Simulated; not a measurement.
**Mo2N: phonons with PBEsol**

Mo2N:

```
Mo N
1.0
     1.44078    0.83184    5.00210
    -1.44078    0.83184    5.00210
     0.00000   -1.66367    5.00210
Mo N
2 1
Direct
  0.75711 0.75711 0.75711
  0.24289 0.24289 0.24289
  0.00000 0.00000 0.00000
```

The cell comes from a database or a generator and needn't be the stable form of this composition.

- Program: an electronic-structure code
- Task: phonons
- Functional: PBEsol
- Potentials or basis: all-electron LAPW, scalar-relativistic
- Cutoff: 330 eV (chosen from the basis error)
- Basis error allowed: 0.002 eV/atom
- k mesh: 11 × 11 × 11
- Occupations: fermi-dirac, width 0.05 eV
- Spin: no spin polarisation

The largest force is 0.280 eV/Å and the band gap on the k mesh is none (metal or under the smearing width). The highest phonon frequency at Γ is 602 cm⁻¹.

Forces on the atoms (eV/Å):
```
Mo   0.000  0.000 -0.280
Mo   0.000  0.000  0.280
N    0.000  0.000  0.000
```

Levels at points of the mesh, in eV from the Fermi level:
```
           k point  band 33  band 34  band 35  band 36  band 37  band 38
(0.00, 0.00, 0.00)    -1.79    -1.47    -1.47    -0.44     0.47     0.47
```

Phonon frequencies in cm⁻¹ (negative: imaginary):
| q point | frequencies |
| --- | --- |
| (0.000, 0.000, 0.000) | 0 0 0 131 131 301 375 375 602 |

Wall time 6.7 min on 2 threads of Arm Neoverse V2 (shared host), peak memory 1.3 GiB.

Caveat: a metal's response needs a denser mesh.
